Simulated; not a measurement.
AlAs: equation of state with LDA

Crystal: AlAs.

```
As Al
1.0
     0.00000    2.83040    2.83040
     2.83040    0.00000    2.83040
     2.83040    2.83040    0.00000
As Al
1 1
Direct
  0.75000 0.75000 0.75000
  0.00000 0.00000 0.00000
```

```json
{
  "Program": "unnamed code",
  "Task": "equation of state",
  "Functional": "LDA",
  "Potentials or basis": "built-in PAW",
  "Cutoff": "420 eV",
  "Density cutoff": "1680 eV",
  "k mesh": "8 × 8 × 8",
  "Occupations": "fermi-dirac, width 0.05 eV",
  "Spin": "no spin polarisation"
}
```

```json
{"Equilibrium volume": "22.30 Å³/atom", "Bulk modulus": "76 GPa", "Pressure derivative of the bulk modulus": "4.3"}
```

Energy against volume, from the lowest point:
```csv
volume (Å³/atom),energy (meV/atom)
21.314,10.96
21.768,3.01
22.221,0.00
22.675,1.41
23.128,6.81
23.582,15.78
24.035,27.97
```

All runs of the series together: 4.6 s on 2 threads of Intel(R) Xeon(R) 6975P-C (Granite Rapids) (shared host).

LDA usually gives volumes a few per cent too small. Zero-point motion and thermal expansion aren't in these numbers.
